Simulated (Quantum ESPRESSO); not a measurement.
# TiPbO3 (Pm-3m) in Quantum ESPRESSO: further runs, part 2 of 2

Quantum ESPRESSO 7.5. The steps go on from the part before.

### 3 Phonons, AM05

The input, pw.in:

```
&CONTROL
  calculation = 'scf'
  prefix = 'pwscf'
  outdir = './tmp'
  pseudo_dir = './pseudo'
  tprnfor = .true.
  tstress = .true.
  disk_io = 'low'
/
&SYSTEM
  ibrav = 0
  nat = 5
  ntyp = 3
  ecutwfc = 84
  nbnd = 31
  input_dft = 'XC-000I-000I-120L-135L-000I-000I'
  occupations = 'smearing'
  smearing = 'fd'
  degauss = 0.00367493
/
&ELECTRONS
  conv_thr = 1d-09
  electron_maxstep = 120
  mixing_beta = 0.5
/
ATOMIC_SPECIES
Pb   207.2000 Pb.upf
Ti    47.8670 Ti.upf
O     15.9990 O.upf
CELL_PARAMETERS angstrom
   3.9690490000    0.0000000000    0.0000000000
   0.0000000000    3.9690490000    0.0000000000
   0.0000000000    0.0000000000    3.9690490000
ATOMIC_POSITIONS crystal
Pb     0.0000000000    0.0000000000    0.0000000000
Ti     0.5000000000    0.5000000000    0.5000000000
O      0.0000000000    0.5000000000    0.5000000000
O      0.5000000000    0.5000000000    0.0000000000
O      0.5000000000    0.0000000000    0.5000000000
K_POINTS automatic
6 6 6 1 1 1
```

The input, relax.in:

```
&CONTROL
  calculation = 'vc-relax'
  prefix = 'pwscf'
  outdir = './tmp'
  pseudo_dir = './pseudo'
  tprnfor = .true.
  tstress = .true.
  disk_io = 'low'
  nstep = 40
  forc_conv_thr = 0.0001
  etot_conv_thr = 1d-06
/
&SYSTEM
  ibrav = 0
  nat = 5
  ntyp = 3
  ecutwfc = 84
  nbnd = 31
  input_dft = 'XC-000I-000I-120L-135L-000I-000I'
  occupations = 'smearing'
  smearing = 'fd'
  degauss = 0.00367493
/
&ELECTRONS
  conv_thr = 1d-09
  electron_maxstep = 120
  mixing_beta = 0.5
/
&IONS
  ion_dynamics = 'bfgs'
/
&CELL
  cell_dynamics = 'bfgs'
  press = 0
  press_conv_thr = 0.2
/
ATOMIC_SPECIES
Pb   207.2000 Pb.upf
Ti    47.8670 Ti.upf
O     15.9990 O.upf
CELL_PARAMETERS angstrom
   3.9690490000    0.0000000000    0.0000000000
   0.0000000000    3.9690490000    0.0000000000
   0.0000000000    0.0000000000    3.9690490000
ATOMIC_POSITIONS crystal
Pb     0.0000000000    0.0000000000    0.0000000000
Ti     0.5000000000    0.5000000000    0.5000000000
O      0.0000000000    0.5000000000    0.5000000000
O      0.5000000000    0.5000000000    0.0000000000
O      0.5000000000    0.0000000000    0.5000000000
K_POINTS automatic
6 6 6 1 1 1
```

The input, scf2.in:

```
&CONTROL
  calculation = 'scf'
  prefix = 'pwscf'
  outdir = './tmp'
  pseudo_dir = './pseudo'
  tprnfor = .true.
  tstress = .true.
  disk_io = 'low'
/
&SYSTEM
  ibrav = 0
  nat = 5
  ntyp = 3
  ecutwfc = 84
  nbnd = 31
  input_dft = 'XC-000I-000I-120L-135L-000I-000I'
  occupations = 'fixed'
/
&ELECTRONS
  conv_thr = 1d-13
  electron_maxstep = 120
  mixing_beta = 0.5
  startingpot = 'file'
  startingwfc = 'file'
/
ATOMIC_SPECIES
Pb   207.2000 Pb.upf
Ti    47.8670 Ti.upf
O     15.9990 O.upf
CELL_PARAMETERS angstrom
   3.9229779329    0.0000000000    0.0000000000
   0.0000000000    3.9229779329    0.0000000000
   0.0000000000    0.0000000000    3.9229779329
ATOMIC_POSITIONS crystal
Pb     0.0000000000    0.0000000000    0.0000000000
Ti     0.5000000000    0.5000000000    0.5000000000
O      0.0000000000    0.5000000000    0.5000000000
O      0.5000000000    0.5000000000    0.0000000000
O      0.5000000000    0.0000000000    0.5000000000
K_POINTS automatic
6 6 6 1 1 1
```

The input, ph.in:

```
phonons of TiPbO3
&INPUTPH
  prefix = 'pwscf'
  outdir = './tmp'
  tr2_ph = 1d-16
  fildyn = 'dyn'
  niter_ph = 60
  alpha_mix(1) = 0.7
  epsil = .true.
/
0.0000000000 0.0000000000 0.0000000000
```

The input, dynmat.in:

```
&INPUT
  fildyn = 'dyn'
  asr = 'crystal'
  lperm = .true.
  filout = 'dynmat.disp'
  fileig = 'dynmat.eig'
/
```

The input, dynmat_lo.in:

```
&INPUT
  fildyn = 'dyn'
  asr = 'crystal'
  filout = 'dynmat_lo.disp'
  fileig = 'dynmat_lo.eig'
  q(1) = 0
  q(2) = 0
  q(3) = 1
/
```

Potentials or basis: PseudoDojo 0.4.1 SR PBE standard.

The run is started by

```bash
$ OMP_NUM_THREADS=1 pw.x -in pw.in > pw.out
$ OMP_NUM_THREADS=1 pw.x -in relax.in > relax.out
$ OMP_NUM_THREADS=1 pw.x -in scf2.in > scf2.out
$ OMP_NUM_THREADS=1 ph.x -in ph.in > ph.out
$ OMP_NUM_THREADS=1 dynmat.x -in dynmat.in > dynmat.out
$ OMP_NUM_THREADS=1 dynmat.x -in dynmat_lo.in > dynmat_lo.out
```

pw.out:

```text
This program is part of the open-source Quantum ESPRESSO suite
     for quantum simulation of materials; please cite
         "P. Giannozzi et al., J. Phys.:Condens. Matter 21 395502 (2009);
         "P. Giannozzi et al., J. Phys.:Condens. Matter 29 465901 (2017);
         "P. Giannozzi et al., J. Chem. Phys. 152 154105 (2020);
     in publications or presentations arising from this work. More details at

     IMPORTANT: XC functional enforced from input :
     Exchange-correlation= XC-000I-000I-120L-135L-000I-000I
                           (   0   0 120 135   0   0   0)
     Any further DFT definition will be discarded
     Please, verify this is what you really want

     Message from routine setup:
     using ibrav=0 with symmetry is DISCOURAGED, use correct ibrav instead

     G-vector sticks info
     --------------------
     sticks:   dense  smooth     PW     G-vecs:    dense   smooth      PW
     Sum        1489    1489    429                43819    43819    6667

[... 270 lines left out ...]
     6.4154   6.4154   6.5281  10.1776  10.1776  10.2169  14.0571  14.1926
    14.1926  16.6331  17.0373  17.0373  18.0597  18.0597  22.1271

     the Fermi energy is    11.4161 ev

!    total energy              =    -357.84607976 Ry
     estimated scf accuracy    <          6.3E-11 Ry
     smearing contrib. (-TS)   =      -0.00000000 Ry
     internal energy E=F+TS    =    -357.84607976 Ry

     The total energy is F=E-TS. E is the sum of the following terms:
     one-electron contribution =     -77.62760478 Ry
     hartree contribution      =      67.73763090 Ry
     xc contribution           =     -81.11515654 Ry
     ewald contribution        =    -266.84094934 Ry

     convergence has been achieved in  13 iterations

     Forces acting on atoms (cartesian axes, Ry/au):

     atom    1 type  1   force =     0.00000000    0.00000000    0.00000000
     atom    2 type  2   force =     0.00000000    0.00000000    0.00000000
     atom    3 type  3   force =     0.00000000    0.00000000    0.00000000
     atom    4 type  3   force =     0.00000000    0.00000000    0.00000000
     atom    5 type  3   force =     0.00000000    0.00000000    0.00000000

     Total force =     0.000000     Total SCF correction =     0.000000

     Computing stress (Cartesian axis) and pressure

          total   stress  (Ry/bohr**3)                   (kbar)     P=      -60.54
  -0.00041157   0.00000000   0.00000000          -60.54        0.00        0.00
   0.00000000  -0.00041157   0.00000000            0.00      -60.54        0.00
   0.00000000   0.00000000  -0.00041157            0.00        0.00      -60.54

=------------------------------------------------------------------------------=
   JOB DONE.
=------------------------------------------------------------------------------=
```

scf2.out:

```text
This program is part of the open-source Quantum ESPRESSO suite
     for quantum simulation of materials; please cite
         "P. Giannozzi et al., J. Phys.:Condens. Matter 21 395502 (2009);
         "P. Giannozzi et al., J. Phys.:Condens. Matter 29 465901 (2017);
         "P. Giannozzi et al., J. Chem. Phys. 152 154105 (2020);
[... 251 lines left out ...]
   0.00000000  -0.00000125   0.00000000            0.00       -0.18        0.00
   0.00000000   0.00000000  -0.00000125            0.00        0.00       -0.18

=------------------------------------------------------------------------------=
   JOB DONE.
=------------------------------------------------------------------------------=
```

Wall time 22 min (1 thread of Arm Neoverse V2, shared host); peak memory 0.11 GiB.

Results:

```
Free energy                                             : -4868.7856 eV
Relaxed volume                                          : 12.07 Å³/atom
Relaxed cell                                            : a = 3.923 Å, b = 3.923 Å, c = 3.923 Å, α = 90.00°, β = 90.00°, γ = 90.00°
Space group after relaxing (to 0.05 Å)                  : Pm-3m (No. 221)
Pressure after relaxing                                 : 0.0 GPa
Electronic dielectric tensor (diagonal)                 : 8.42
Born charges (mean of the diagonal)                     : Pb +3.89; Ti +7.16; O -3.68 e
Highest phonon frequency at Γ, LO-TO splitting left out : 479 cm⁻¹
Most unstable mode                                      : 158i cm⁻¹
```

Step by step:
```tsv
step	energy change (eV)	largest force (eV/Å)	pressure (GPa)	volume (Å³)
1	0.0000	0.0000	-6.05	62.53
2	-0.0414	0.0000	-0.74	60.62
3	-0.0420	0.0000	0.05	60.36
4	-0.0420	0.0000	0.00	60.37
```

Final structure:
```yaml
crystal:
  lattice:
    - [3.92298, 0.00000, 0.00000]
    - [0.00000, 3.92298, 0.00000]
    - [0.00000, 0.00000, 3.92298]
  atoms:
    - { symbol: Pb, position: [0.00000, 0.00000, 0.00000] }
    - { symbol: Ti, position: [0.50000, 0.50000, 0.50000] }
    - { symbol: O, position: [0.00000, 0.50000, 0.50000] }
    - { symbol: O, position: [0.50000, 0.50000, 0.00000] }
    - { symbol: O, position: [0.50000, 0.00000, 0.50000] }
```

Levels at points of the mesh, in eV from the valence-band top:
```csv
k point,band 19,band 20,band 21,band 22,band 23,band 24,band 25,band 26
"(0.08, 0.08, 0.08)",-1.18,-0.94,-0.94,-0.86,2.25,2.27,2.27,4.66
```

Phonon frequencies in cm⁻¹ (negative: imaginary):
```csv
q point,frequencies
"(0.000, 0.000, 0.000)",-158 -158 -158 -9 -9 -9 100 100 100 231 231 231 479 479 479
```

Electronic dielectric tensor:
```
8.42 0.00 0.00
0.00 8.42 0.00
0.00 0.00 8.42
```

Born effective charge tensors (e):
atom 1, Pb
```
3.89 0.00 0.00
0.00 3.89 0.00
0.00 0.00 3.89
```
atom 2, Ti
```
7.16 0.00 0.00
0.00 7.16 0.00
0.00 0.00 7.16
```
atom 3, O
```
-5.89  0.00  0.00
 0.00 -2.57  0.00
 0.00  0.00 -2.57
```
atom 4, O
```
-2.57  0.00  0.00
 0.00 -2.57  0.00
 0.00  0.00 -5.89
```
atom 5, O
```
-2.57  0.00  0.00
 0.00 -5.89  0.00
 0.00  0.00 -2.57
```

Optical modes at Γ, degenerate ones joined, polar ones without the macroscopic field:
| cm⁻¹ | components | symmetry | active in | IR intensity, summed ((D/Å)²/amu) |
| --- | --- | --- | --- | --- |
| 157i | 3 | T1u | IR | 245.00 |
| 100 | 3 | T1u | IR | 10.31 |
| 231 | 3 | T2u | silent | 0.00 |
| 479 | 3 | T1u | IR | 31.32 |

Zone-centre frequencies without and with the macroscopic field along z (cm⁻¹):
|  | optical modes in rising order |
| --- | --- |
| without | 157i 157i 157i 100 100 100 231 231 231 479 479 479 |
| with the field | 157i 157i 92 100 100 231 231 231 418 479 479 658 |

Caveat: the potentials were made for another functional, which shifts forces and pressure; some modes are imaginary. The run has no spin-orbit coupling, so splittings on Pb are missing.
